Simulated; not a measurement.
**Ba2CoMoO6 (database structure): how the settings move a single-point run**

Question: which choices in the input matter for Ba2CoMoO6 (database structure)?

Computed with an electronic-structure code (reference: DFT PBEsol, plane waves, PAW, scalar-relativistic, no spin polarisation, unless a step's input says otherwise).

## Step 1: The starting structure

Symmetry: Fm-3m, No. 225, cubic system. Conventional cell: a = 8.161 Å, b = 8.161 Å, c = 8.161 Å, α = 90.00°, β = 90.00°, γ = 90.00°. O (site symmetry 4mm) is surrounded by 1 Mo at 1.95 Å and 1 Co at 2.13 Å. Ba (site symmetry -43m) has 12 O at 2.89 Å as nearest neighbours. Mo (site symmetry m-3m) is surrounded by 6 O at 1.95 Å. Co (site symmetry m-3m) has 6 O at 2.13 Å as nearest neighbours.

Coordinates:

```
O Ba Mo Co
1.0
     0.00000    4.08072    4.08072
     4.08072    0.00000    4.08072
     4.08072    4.08072    0.00000
O Ba Mo Co
6 2 1 1
Direct
  0.73860 0.26140 0.26140
  0.26140 0.73860 0.26140
  0.26140 0.73860 0.73860
  0.73860 0.26140 0.73860
  0.26140 0.26140 0.73860
  0.73860 0.73860 0.26140
  0.25000 0.25000 0.25000
  0.75000 0.75000 0.75000
  0.50000 0.50000 0.50000
  0.00000 0.00000 0.00000
```

## Step 2: Baseline

File input.yaml:

```yaml
crystal:
  lattice:
    - [0.0, 4.080719, 4.080719]
    - [4.080719, 0.0, 4.080719]
    - [4.080719, 4.080719, 0.0]
  atoms:
    - { symbol: O, position: [0.7386, 0.2614, 0.2614] }
    - { symbol: O, position: [0.2614, 0.7386, 0.2614] }
    - { symbol: O, position: [0.2614, 0.7386, 0.7386] }
    - { symbol: O, position: [0.7386, 0.2614, 0.7386] }
    - { symbol: O, position: [0.2614, 0.2614, 0.7386] }
    - { symbol: O, position: [0.7386, 0.7386, 0.2614] }
    - { symbol: Ba, position: [0.25, 0.25, 0.25] }
    - { symbol: Ba, position: [0.75, 0.75, 0.75] }
    - { symbol: Mo, position: [0.5, 0.5, 0.5] }
    - { symbol: Co, position: [0.0, 0.0, 0.0] }
  symmetry: { tolerance: 0.0003 }
kpoints:
  mp_grid: { grid: [4, 4, 4], shift: [0, 0, 0] }
magnetization:
  spin_polarized: false
scf:
  occupations: { method: fermi_dirac, width: 0.0574 }
hamiltonian:
  pseudopotentials: { kind: paw }
  xc: pbesol
basis:
  ecutwfc: 420
output:
  forces: true
  stress: true
  eigenvalues: true
```

Run with:

```sh
$ dft run input.yaml --threads 1 --pin off --max-ram 2560MiB --backend cpu --events-out ev --progress --plain --runs-dir out
```

The program printed, shortened:

```text
Warning: RAYON_NUM_THREADS=1 ignored (pool sized by the plan → 1); use --threads N
[...]
Pseudopotentials: kind: paw
Pseudopotential: O, paw, valence charge 6, recommended cutoff 420 eV (normal), O.paw
Pseudopotential: Ba, paw, valence charge 10, recommended cutoff 420 eV (normal), Ba.paw
Pseudopotential: Mo, paw, valence charge 14, recommended cutoff 420 eV (normal), Mo.paw
Pseudopotential: Co, paw, valence charge 17, recommended cutoff 420 eV (normal), Co.paw
Functional definition: PBEsol
[...]
Crystal: 10 atoms, lattice volume = 135.906 Å³
Basis set: ecut = 420 eV, 2685 PW (Γ), exchange–correlation on 80×80×80 points (8 copies of the dense FFT grid, shifted against one another)
Bands: 54, of which v1, the nominal top of the filled ones, is band 44 counted from 1 (43 counted from 0)
Symmetry: 48 space group operations
Space group: Fm-3m (ITA 225), of the structure as read, at distance tolerance 1.5e-3 Å
k-points: 8 of 64
[...]
SCF iter   1: F=—  HF=-25087.510366 eV  |F-HF|=—  |Δ(HF+E_count)|=         —  Δρ=1.69e-2  dr2=3.26e-1  ethr=1.77e-3  ⟨swp⟩=6.9  Hψ=1897  notcnv=0  defer=5
[...]
SCF iter   8: F=-25087.433244 eV  HF=-25087.433244 eV  |F-HF|=1.19e-9  |Δ(HF+E_count)|=   1.96e-8  Δρ=3.45e-6  dr2=1.69e-8  ethr=1.15e-10  ⟨swp⟩=12.4  Hψ=1953  notcnv=0
[...]
SCF converged after 8 iterations
Free energy (F): -25087.433244 eV
[...]
E sigma→0 (E₀):  -25087.403823 eV
Entropy (-TS):   -0.058843 eV (-5.884 meV/atom)
Fermi energy:    11.483033 eV
[...]
--- Forces (eV/Å), atoms counted from 1 ---
  atom   1  O     -0.48840694     0.00000000    -0.00000000
  atom   2  O      0.00000000    -0.48840694     0.00000000
  atom   3  O      0.48840694    -0.00000000     0.00000000
  atom   4  O      0.00000000     0.48840694     0.00000000
  atom   5  O     -0.00000000    -0.00000000    -0.48840694
  atom   6  O     -0.00000000     0.00000000     0.48840694
  atom   7  Ba     0.00000000    -0.00000000    -0.00000000
  atom   8  Ba    -0.00000000     0.00000000     0.00000000
[...]
--- Stress (GPa, compression-positive) ---
      -10.839185       0.000000      -0.000000
       -0.000000     -10.839185      -0.000000
        0.000000      -0.000000     -10.839185
  P = ⅓ Tr σ = -10.8392 GPa (-108.392 kbar)
--- Band table (eV; the first three rows and the last of 8) ---
[...]
```

It took 2.5 s on 1 thread of Intel Xeon 6975P-C (Granite Rapids), shared host; peak memory 0.5 GiB.

## Step 3: Changed: mp_grid.shift [0.5, 0.5, 0.5], occupations.method gaussian, occupations.width 0.1, dr2_threshold 1.0e-06

input.yaml, as its differences from that of step 2:

```diff
@@ -18,3 +18,3 @@
 kpoints:
-  mp_grid: { grid: [4, 4, 4], shift: [0, 0, 0] }
+  mp_grid: { grid: [4, 4, 4], shift: [0.5, 0.5, 0.5] }
 magnetization:
@@ -22,3 +22,4 @@
 scf:
-  occupations: { method: fermi_dirac, width: 0.0574 }
+  occupations: { method: gaussian, width: 0.1 }
+  convergence: { dr2_threshold: 1.0e-06 }
 hamiltonian:
@@ -32 +33,5 @@
   eigenvalues: true
+  write_density: true
+  write_potential: true
+  elf: true
+  volumetric_format: npy
```

Run with:

```sh
$ dft run input.yaml --threads 1 --pin off --max-ram 2560MiB --backend cpu --events-out ev --progress --plain --runs-dir out
```

The program printed, shortened:

```text
Warning: crystal.symmetry: narrowed to the stabiliser of the k-point mesh — unitary ops 48 → 12; excluded 36 operations that carry a point of the 4×4×4 mesh (shift [0.5, 0.5, 0.5]) off the mesh (the run samples exactly the mesh kpoints.mp_grid names, as under crystal.symmetry.detect: [...]
Warning: scf.convergence.dr2_threshold = 1e-6 eV is looser than this run's default, which is 1e-7 eV or tighter. The error in the forces grows as the threshold's square root, so leave the key out unless less accurate forces are enough
Warning: output.stress: scf.convergence.dr2_threshold = 1e-6 eV is looser than the 1e-9 eV advised for a printed stress (1e-10 eV for each atom of the cell: 10). What an SCF threshold leaves in a stress goes as its square root, and in the free energy as the threshold itself, and one [...]
Warning: RAYON_NUM_THREADS=1 ignored (pool sized by the plan → 1); use --threads N
[...]
Pseudopotentials: kind: paw
Pseudopotential: O, paw, valence charge 6, recommended cutoff 420 eV (normal), O.paw
Pseudopotential: Ba, paw, valence charge 10, recommended cutoff 420 eV (normal), Ba.paw
Pseudopotential: Mo, paw, valence charge 14, recommended cutoff 420 eV (normal), Mo.paw
Pseudopotential: Co, paw, valence charge 17, recommended cutoff 420 eV (normal), Co.paw
[...]
Bands: 54, of which v1, the nominal top of the filled ones, is band 44 counted from 1 (43 counted from 0)
Symmetry: 12 space group operations
k-points: 10 of 64
[...]
SCF iter   1: F=—  HF=-25087.511186 eV  |F-HF|=—  |Δ(HF+E_count)|=         —  Δρ=1.71e-2  dr2=3.30e-1  ethr=1.77e-3  ⟨swp⟩=7.5  Hψ=2393  notcnv=0  defer=10
[...]
SCF iter   7: F=-25087.433943 eV  HF=-25087.433943 eV  |F-HF|=3.41e-7  |Δ(HF+E_count)|=   6.10e-9  Δρ=3.16e-5  dr2=4.47e-7  ethr=1.15e-9  ⟨swp⟩=10.2  Hψ=3949  notcnv=0
[...]
SCF converged after 7 iterations
Free energy (F): -25087.433943 eV
[...]
E sigma→0 (E₀):  -25087.421229 eV
Entropy (-TS):   -0.025427 eV (-2.543 meV/atom)
Fermi energy:    11.443306 eV
[...]
--- Forces (eV/Å), atoms counted from 1 ---
  atom   1  O     -0.50449919    -0.00103112    -0.00103112
  atom   2  O     -0.00103112    -0.50449919    -0.00103112
  atom   3  O      0.50449919     0.00103112     0.00103112
  atom   4  O      0.00103112     0.50449919     0.00103112
  atom   5  O     -0.00103112    -0.00103112    -0.50449919
  atom   6  O      0.00103112     0.00103112     0.50449919
  atom   7  Ba     0.00004305     0.00004305     0.00004305
  atom   8  Ba    -0.00004305    -0.00004305    -0.00004305
[...]
--- Stress (GPa, compression-positive) ---
      -10.943382      -0.010757      -0.010757
       -0.010757     -10.943382      -0.010757
       -0.010757      -0.010757     -10.943382
  P = ⅓ Tr σ = -10.9434 GPa (-109.434 kbar)
--- Band table (eV; the first three rows and the last of 10) ---
[...]
```

Wall time 3.9 s (1 thread of Intel Xeon 6975P-C (Granite Rapids), shared host); peak memory 0.5 GiB.

Changing the k-point mesh, smearing and convergence setting moves the energy by -1.7 meV/atom (σ→0 values). More than one kind of setting changed, and this run alone doesn't tell their shares apart.

## Step 4: Changing settings: eigensolver.kind davidson

input.yaml, as its differences from that of step 2:

```diff
@@ -23,2 +23,3 @@
   occupations: { method: fermi_dirac, width: 0.0574 }
+  eigensolver: { kind: davidson }
 hamiltonian:
```

Run with:

```sh
$ dft run input.yaml --threads 1 --pin off --max-ram 2560MiB --backend cpu --events-out ev --progress --plain --runs-dir out
```

The program printed, shortened:

```text
Warning: RAYON_NUM_THREADS=1 ignored (pool sized by the plan → 1); use --threads N
[...]
Pseudopotentials: kind: paw
Pseudopotential: O, paw, valence charge 6, recommended cutoff 420 eV (normal), O.paw
Pseudopotential: Ba, paw, valence charge 10, recommended cutoff 420 eV (normal), Ba.paw
Pseudopotential: Mo, paw, valence charge 14, recommended cutoff 420 eV (normal), Mo.paw
Pseudopotential: Co, paw, valence charge 17, recommended cutoff 420 eV (normal), Co.paw
Functional definition: PBEsol
[...]
Crystal: 10 atoms, lattice volume = 135.906 Å³
Basis set: ecut = 420 eV, 2685 PW (Γ), exchange–correlation on 80×80×80 points (8 copies of the dense FFT grid, shifted against one another)
Bands: 54, of which v1, the nominal top of the filled ones, is band 44 counted from 1 (43 counted from 0)
Symmetry: 48 space group operations
[...]
SCF converged after 9 iterations
Free energy (F): -25087.433244 eV
[...]
E sigma→0 (E₀):  -25087.403823 eV
Entropy (-TS):   -0.058843 eV (-5.884 meV/atom)
Fermi energy:    11.483061 eV
[...]
--- Forces (eV/Å), atoms counted from 1 ---
  atom   1  O     -0.48842695     0.00000000    -0.00000000
  atom   2  O     -0.00000000    -0.48842695    -0.00000000
  atom   3  O      0.48842695    -0.00000000     0.00000000
  atom   4  O      0.00000000     0.48842695    -0.00000000
  atom   5  O      0.00000000     0.00000000    -0.48842695
  atom   6  O      0.00000000     0.00000000     0.48842695
  atom   7  Ba    -0.00000000    -0.00000000    -0.00000000
  atom   8  Ba    -0.00000000    -0.00000000     0.00000000
[...]
--- Stress (GPa, compression-positive) ---
      -10.839384       0.000000       0.000000
        0.000000     -10.839384      -0.000000
        0.000000      -0.000000     -10.839384
  P = ⅓ Tr σ = -10.8394 GPa (-108.394 kbar)
--- Band table (eV; the first three rows and the last of 8) ---
[...]
```

Run time: 3.7 s. Hardware: 1 thread of Intel Xeon 6975P-C (Granite Rapids), shared host; peak memory 0.5 GiB.

The changed solver doesn't alter the result here (within 0.5 meV/atom). Cost: 9 SCF cycles against 8, 3.7 s against 2.5 s.

## Step 5: Changed: mp_grid.shift [0.5, 0.5, 0.5], chi_scale 0.0, hubbard.sites [{species: Co, l: d, u_eff: 1.0}], hubbard.double_counting fll

input.yaml, as its differences from that of step 2:

```diff
@@ -18,3 +18,3 @@
 kpoints:
-  mp_grid: { grid: [4, 4, 4], shift: [0, 0, 0] }
+  mp_grid: { grid: [4, 4, 4], shift: [0.5, 0.5, 0.5] }
 magnetization:
@@ -23,2 +23,3 @@
   occupations: { method: fermi_dirac, width: 0.0574 }
+  initial_density: { chi_scale: 0.0 }
 hamiltonian:
@@ -26,2 +27,3 @@
   xc: pbesol
+  hubbard: { sites: [{ species: Co, l: d, u_eff: 1.0 }], double_counting: fll }
 basis:
```

Run with:

```sh
$ dft run input.yaml --threads 1 --pin off --max-ram 2560MiB --backend cpu --events-out ev --progress --plain --runs-dir out
```

The program printed, shortened:

```text
Warning: crystal.symmetry: narrowed to the stabiliser of the k-point mesh — unitary ops 48 → 12; excluded 36 operations that carry a point of the 4×4×4 mesh (shift [0.5, 0.5, 0.5]) off the mesh (the run samples exactly the mesh kpoints.mp_grid names, as under crystal.symmetry.detect: [...]
Warning: RAYON_NUM_THREADS=1 ignored (pool sized by the plan → 1); use --threads N
O: projections on atomic orbitals take those of the free atom [He] 2s2 2p4, of charge +0.00 (hamiltonian.pseudopotentials.projection_atoms); the dataset's partial waves leave at most 1.9e-8 of an orbital's norm unspanned inside its sphere
Ba: projections on atomic orbitals take those of the free atom [Kr 4d10] 5s2 5p6 6s2, of charge +0.00 (hamiltonian.pseudopotentials.projection_atoms); the dataset's partial waves leave at most 9.7e-6 of an orbital's norm unspanned inside its sphere
[...]
SCF iter  13: F=-25086.843150 eV  HF=-25086.843150 eV  |F-HF|=6.22e-10  |Δ(HF+E_count)|=   9.40e-9  Δρ=1.30e-6  dr2=1.74e-9  ethr=1.15e-10  ⟨swp⟩=4.0  Hψ=1712  notcnv=0
[...]
SCF converged after 13 iterations
Free energy (F): -25086.843150 eV
[...]
E sigma→0 (E₀):  -25086.819535 eV
Entropy (-TS):   -0.047231 eV (-4.723 meV/atom)
Fermi energy:    11.567467 eV
[...]
--- Forces (eV/Å), atoms counted from 1 ---
  atom   1  O     -0.39884645    -0.00071063    -0.00071063
  atom   2  O     -0.00071063    -0.39884645    -0.00071063
  atom   3  O      0.39884645     0.00071063     0.00071063
  atom   4  O      0.00071063     0.39884645     0.00071063
  atom   5  O     -0.00071063    -0.00071063    -0.39884645
  atom   6  O      0.00071063     0.00071063     0.39884645
  atom   7  Ba     0.00003724     0.00003724     0.00003724
  atom   8  Ba    -0.00003724    -0.00003724    -0.00003724
[...]
--- Stress (GPa, compression-positive) ---
      -10.796064      -0.009439      -0.009439
       -0.009439     -10.796064      -0.009439
       -0.009439      -0.009439     -10.796064
  P = ⅓ Tr σ = -10.7961 GPa (-107.961 kbar)
--- Band table (eV; the first three rows and the last of 10) ---
[...]
Occupation matrices written to <dir>
```

Run time: 6.4 s. Hardware: 1 thread of Intel Xeon 6975P-C (Granite Rapids), shared host; peak memory 0.56 GiB.

Changing the k-point mesh, start and Hubbard U moves the energy by +59.0 meV/atom, and the largest force goes from 0.49 to 0.40 eV/Å. The U term adds an energy of its own, so the shift says nothing about which run is better. Cost: 13 SCF cycles against 8, 6.4 s against 2.5 s.

## Step 6: A further run, with the input changed

input.yaml, as its differences from that of step 2:

```diff
@@ -2,5 +2,5 @@
   lattice:
-    - [0.0, 4.080719, 4.080719]
-    - [4.080719, 0.0, 4.080719]
-    - [4.080719, 4.080719, 0.0]
+    - [0.0, 7.7114412, 7.7114412]
+    - [7.7114412, 0.0, 7.7114412]
+    - [7.7114412, 7.7114412, 0.0]
   atoms:
@@ -23,2 +23,3 @@
   occupations: { method: fermi_dirac, width: 0.0574 }
+  max_iter: 50
 hamiltonian:
```

Run with:

```sh
$ dft run input.yaml --threads 1 --pin off --max-ram 2560MiB --backend cpu --events-out ev --progress --plain --runs-dir out
```

The program printed, shortened:

```text
Warning: RAYON_NUM_THREADS=1 ignored (pool sized by the plan → 1); use --threads N
[...]
Pseudopotentials: kind: paw
Pseudopotential: O, paw, valence charge 6, recommended cutoff 420 eV (normal), O.paw
Pseudopotential: Ba, paw, valence charge 10, recommended cutoff 420 eV (normal), Ba.paw
Pseudopotential: Mo, paw, valence charge 14, recommended cutoff 420 eV (normal), Mo.paw
Pseudopotential: Co, paw, valence charge 17, recommended cutoff 420 eV (normal), Co.paw
Functional definition: PBEsol
[...]
Crystal: 10 atoms, lattice volume = 917.142 Å³
Basis set: ecut = 420 eV, 18053 PW (Γ), exchange–correlation on 150×150×150 points (8 copies of the dense FFT grid, shifted against one another)
Bands: 54, of which v1, the nominal top of the filled ones, is band 44 counted from 1 (43 counted from 0)
Symmetry: 48 space group operations
[...]
SCF converged after 38 iterations
Free energy (F): -25030.602197 eV
[...]
E sigma→0 (E₀):  -25030.159398 eV
Entropy (-TS):   -0.885597 eV (-88.560 meV/atom)
Fermi energy:    -1.745573 eV
[...]
--- Forces (eV/Å), atoms counted from 1 ---
  atom   1  O      0.63980767     0.00000000     0.00000000
  atom   2  O     -0.00000000     0.63980767     0.00000000
  atom   3  O     -0.63980767    -0.00000000    -0.00000000
  atom   4  O      0.00000000    -0.63980767    -0.00000000
  atom   5  O     -0.00000000    -0.00000000     0.63980767
  atom   6  O      0.00000000    -0.00000000    -0.63980767
  atom   7  Ba     0.00000000     0.00000000     0.00000000
  atom   8  Ba     0.00000000    -0.00000000    -0.00000000
[...]
--- Stress (GPa, compression-positive) ---
       -3.120254       0.000000      -0.000000
       -0.000000      -3.120254       0.000000
        0.000000      -0.000000      -3.120254
  P = ⅓ Tr σ = -3.1203 GPa (-31.203 kbar)
--- Band table (eV; the first three rows and the last of 8) ---
[...]
```

Wall time 73 s (1 thread of Intel Xeon 6975P-C (Granite Rapids), shared host); peak memory 1.3 GiB.

## Step 7: Checking the result

This run ends as converged. Convergence says nothing about whether the input makes sense.

Lengths in bohr were typed where ångström are read, so every distance is 1.89 times too long and the bonds are broken. The shortest distance in the input is 3.68 Å, between atoms 1 (O) and 9 (Mo).

Fix: convert the lengths to the unit that the input reads.

Changing the structure moves the energy by +5.68 eV/atom, and the pressure goes from -10.8 to -3.1 GPa and the largest force goes from 0.49 to 0.64 eV/Å. Cost: 38 SCF cycles against 8, 73 s against 2.5 s.

## Step 8: Comparison

| run | ending | energy change | pressure (GPa) | gap (eV) | force (eV/Å) | cycles | time |
| --- | --- | --- | --- | --- | --- | --- | --- |
| reference | converged | 0 | -10.8 | 0.00 | 0.49 | 8 | 2.5 s |
| 1: mp_grid.shift [0.5, 0.5, 0.5], occupations.method gaussian, occupations.width 0.1, dr2_threshold 1.0e-06 | converged | -1.7 meV/atom (σ→0) | -10.9 | 0.00 | 0.50 | 7 | 3.9 s |
| 2: eigensolver.kind davidson | converged | 0.0 meV/atom | -10.8 | 0.00 | 0.49 | 9 | 3.7 s |
| 3: mp_grid.shift [0.5, 0.5, 0.5], chi_scale 0.0, hubbard.sites [{species: Co, l: d, u_eff: 1.0}], hubbard.double_counting fll | converged | +59.0 meV/atom (U changed: no physical gain or loss) | -10.8 | 0.00 | 0.40 | 13 | 6.4 s |
| 4: structure | converged | +5.68 eV/atom | -3.1 | 0.00 | 0.64 | 38 | 73 s |

Times don't compare one to one where runs were asked for different outputs or read a saved state (see the inputs); cycles may leave out searches for a lower state.

Residual by cycle in the longest SCF loop of each run; runs are numbered as in the table. The quantity is the density residual dr2, in eV.

| cycle | reference | run 1 | run 2 | run 3 | run 4 |
| --- | --- | --- | --- | --- | --- |
| 1 | 0.326 | 0.33 | 0.329 | 52.5 | 886 |
| 4 | 2.8e-4 | 9.5e-5 | 3.6e-4 | 1.94 | 402 |
| 8 | 1.7e-8 | - | 1.7e-7 | 0.00197 | 159 |
| 11 | - | - | - | 2.7e-7 | 119 |
| 14 | - | - | - | - | 175 |
| 18 | - | - | - | - | 11 |
| 21 | - | - | - | - | 10.7 |
| 25 | - | - | - | - | 0.604 |
| 28 | - | - | - | - | 0.535 |
| 31 | - | - | - | - | 0.0198 |
| 35 | - | - | - | - | 5.4e-5 |
| 38 | - | - | - | - | 5.6e-9 |

**Reading.** A changed U is a change of model: its shifts are not errors of convergence. The reference leaves spin out although Co and Mo can carry a moment, so its state need not be the lowest.

The reference is no final answer either: its mesh is coarse for a cell with so small a gap or none.
